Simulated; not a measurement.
## SrCd2P2 (P-3m1), axial (c/a) deformation path

These are results of DFT LDA, scalar-relativistic, plane waves, PAW, not measurements. Settings: plane waves to 420 eV, k-mesh 12×12×6 (Γ-centred), Gaussian smearing 0.05 eV. No spin polarisation. Energies are free energies at this smearing, counted from the undisturbed cell; pressure is positive in compression.

The starting cell (as given, not relaxed at this level; it stands at -4.3 GPa, and it needn't be the usual structure):

```
Sr Cd P
1.0
     4.35952    0.00000    0.00000
    -2.17976    3.77546    0.00000
     0.00000    0.00000    7.31153
Sr Cd P
1 2 2
Direct
  0.00000 0.00000 0.00000
  0.33333 0.66667 0.63487
  0.66667 0.33333 0.36513
  0.66667 0.33333 0.74567
  0.33333 0.66667 0.25433
```

At fixed volume and fractional coordinates, lengths along (0.000, 0.000, 1.000) are scaled against those across it; ρ is that ratio over its starting value.

```tsv
ρ	ΔE (meV/atom)	pressure (GPa)	gap on the mesh (eV)
0.800	183.5	-1.7	0.00
0.850	?	-3.2	?
0.920	?	-4.2	?
0.960	6.1	-4.4	0.47
1.000	0.0	-4.3	0.55
1.050	8.4	-4.1	0.46
1.100	32.2	-3.6	0.26
1.200	118.1	-2.2	0.00
1.300	241.7	-0.6	0.00
```

Where the gap reads zero the k-mesh, chosen for the insulator, is on the coarse side.

(1) Give the withheld values.

Results:

(1) ΔE (meV/atom) at ρ = 0.850: 96.3; gap on the mesh (eV) at ρ = 0.850: 0.09; ΔE (meV/atom) at ρ = 0.920: 25.4; gap on the mesh (eV) at ρ = 0.920: 0.14.

Time and hardware: 8 of the runs behind this (LDA single point; inputs of 5 atoms) took 7 to 8.7 s of wall time each (median 7.6 s), on one thread (processor not recorded). The program was a development build.
